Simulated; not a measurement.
**EuNbO3: a relaxation**

The task is a relaxation on EuNbO3. The structure is shown as the input types it.

The COD cell was measured well above room temperature, so it is larger than a cold one.

Program: an electronic-structure code. Level of theory: DFT PBE+U, scalar-relativistic, plane waves, PAW; settings changed (as first typed). These are calculated values, not measurements.

3 further runs of the same task are left out: 1 that didn't finish, 2 set aside as unsound or not needed.

### Step 1. The starting structure

Symmetry: Pm-3m, No. 221, cubic system. The conventional cell has a = 4.041 Å, b = 4.041 Å, c = 4.041 Å, α = 90.00°, β = 90.00°, γ = 90.00°. Eu (site symmetry m-3m) is surrounded by 12 O at 2.86 Å. Around Nb (site symmetry m-3m) lie 6 O at 2.02 Å. Around O (site symmetry 4/mmm) lie 2 Nb at 2.02 Å and 4 Eu at 2.86 Å.

Coordinates:

```
Eu Nb O
1.0
     4.04091    0.00000    0.00000
     0.00000    4.04091    0.00000
     0.00000    0.00000    4.04091
Eu Nb O
1 1 3
Direct
  0.50000 0.50000 0.50000
  0.00000 0.00000 0.00000
  0.50000 0.00000 0.00000
  0.00000 0.50000 0.00000
  0.00000 0.00000 0.50000
```

### Step 2. Running it

Input file input.yaml:

```yaml
crystal:
  lattice:
    - [4.04091151, 0.0, 0.0]
    - [0.0, 4.04091151, 0.0]
    - [0.0, 0.0, 4.04091151]
  atoms:
    - { symbol: Eu, position: [0.5, 0.5, 0.5], spin: 7.56 }
    - { symbol: Nb, position: [0.0, 0.0, 0.0], spin: 0.3 }
    - { symbol: O, position: [0.5, 0.0, 0.0] }
    - { symbol: O, position: [0.0, 0.5, 0.0] }
    - { symbol: O, position: [0.0, 0.0, 0.5] }
basis:
  ecutwfc: 420
kpoints:
  mp_grid: { grid: [8, 8, 8] }
hamiltonian:
  xc: pbe
  hubbard: { sites: [{ species: Eu, l: f, u_eff: 6.0 }] }
scf:
  occupations: { method: gaussian, width: 0.05 }
  lower_state_search: "off"
  max_iter: 60
output:
  forces: true
  eigenvalues: true
  stress: true
magnetization:
  spin_polarized: many
relax:
  adjacent_minimum: "off"
  f_tol: 0.005
  max_steps: 80
  cell: { stress_tol: 0.05 }
```

The run is started by

```sh
$ dft run input.yaml --threads 8 --pin off --max-ram 14336MiB --backend cpu --events-out ev --progress --plain --runs-dir out
```

What happens when this is run?

The program refused the input before any cycle. The line that matters: «line 28 column 19: invalid boolean (strict mode expects true/false)»

In the input, magnetization.spin_polarized is many. The key wants another kind of value (number, word, list or true/false) than the one typed.

Fix: set magnetization.spin_polarized to true.
